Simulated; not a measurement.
## Rb2MgF4 (I4/mmm) by several functionals

All numbers come from a plane-wave code. No magnetic order and no zero-point or thermal motion.

The cell is Rb2MgF4 (I4/mmm) from a database of computed structures; cell and atoms were relaxed with r2SCAN. It is tetragonal, I4/mmm (No. 139); conventional cell a = 4.052 Å, c = 13.788 Å, 16.17 Å³ an atom. Rb is surrounded by 9 F at 2.85–2.88 Å; Mg is surrounded by 6 F at 1.99–2.03 Å; F is surrounded by 2 Mg at 2.03 Å and 4 Rb at 2.88 Å; F is surrounded by 1 Mg at 1.99 Å and 5 Rb at 2.85–2.87 Å.

```
CELL_PARAMETERS angstrom
-2.02599 2.02599 6.89385
2.02599 -2.02599 6.89385
2.02599 2.02599 -6.89385
ATOMIC_POSITIONS crystal
Rb 0.64875 0.64875 0.00000
Rb 0.35125 0.35125 0.00000
Mg 0.00000 0.00000 0.00000
F 0.00000 0.50000 0.50000
F 0.50000 0.00000 0.50000
F 0.85543 0.85543 0.00000
F 0.14457 0.14457 0.00000
```

Band edges at fixed r2SCAN geometry:
```tsv
level	k mesh	gap (eV)	kind	edges	least direct gap (eV)	rough cost
PBE	8×8×8	6.53	indirect	X → Γ	6.68	20 core-seconds
PBE+SOC	8×8×8	6.53	indirect	X → Γ	6.65	110 core-seconds
r2SCAN	8×8×8	7.31	indirect	X → Γ	7.46	30 core-seconds
HSE06	6×6×6	8.61	indirect	X → Γ	8.75	12 core-minutes
PBE0	6×6×6	9.37	indirect	X → Γ	9.51	11 core-minutes
```
PBE: smearing of 0.02 eV; the others have fixed occupations.
Wave cutoffs: 420 eV, 500 eV (r2SCAN).
Costs come from shared machines and give only the order; PBE's includes the band path. The runs had 4 threads of Arm Neoverse V2, with other jobs on the host.

HSE06 gives an indirect gap of 8.61 eV, from X to Γ; the least direct gap is 8.75 eV at Γ. Spin-orbit coupling changes the PBE gap by -0.002 eV, to 6.53 eV.

r2SCAN covers 37 % of the step from PBE to HSE06, while HSE06 needs about 22 times r2SCAN's rough cost (on a coarser mesh). Spin-orbit coupling moves PBE's least or direct gap by up to 0.028 eV, so it can be left out where a tenth of an eV counts. Among these functionals the gap stays indirect.

Only the levels marked +SOC include spin-orbit coupling.
